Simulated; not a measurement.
How far is PAW off for LuSe?

```yaml
crystal:
  lattice:
    - [0.00000, 2.78800, 2.78800]
    - [2.78800, 0.00000, 2.78800]
    - [2.78800, 2.78800, 0.00000]
  atoms:
    - { symbol: Lu, position: [0.00000, 0.00000, 0.00000] }
    - { symbol: Se, position: [0.50000, 0.50000, 0.50000] }
```

Atoms are numbered in the order listed.

The geometry is COD entry 1538176, unchecked; take it as a test cell.

Methods: DFT, PBE, PAW with the program's default frozen-core files, fully relativistic files with spin-orbit coupling; DFT, PBE, all-electron LAPW, Dirac equation with spin-orbit coupling.

For PAW: a Γ-centred 7×7×7 k mesh, Fermi–Dirac smearing of 0.03 eV, cutoff 420 eV, no spin polarisation. LAPW targets a basis error of 0.5 meV/atom. The runs share mesh, smearing and spin set-up. Plane-wave (PAW) pressures include the program's estimate of the Pulay term.

Stress and pressure are positive in compression.

Levels count from the Fermi level.

PAW results:

```tsv
quantity	PAW
pressure (GPa)	2.86
highest filled level at X (eV)	-2.513
lowest empty level at X (eV)	1.029
highest filled level at U (eV)	-0.775
lowest empty level at U (eV)	2.370
highest filled level at L (eV)	-5.247
lowest empty level at L (eV)	1.431
```

**Question.** What does all-electron LAPW give for the same quantities?

**Answer.** 
```
                      quantity    LAPW
                pressure (GPa)    2.86
highest filled level at X (eV)  -2.513
  lowest empty level at X (eV)   1.029
highest filled level at U (eV)  -0.775
  lowest empty level at U (eV)   2.370
highest filled level at L (eV)  -5.246
  lowest empty level at L (eV)   1.431
```

Of two timed runs behind this (inputs of 2 atoms), the shorter needed 27 s of wall time and the longer 1.8 min, on one thread (processor not recorded). The program was a development build.
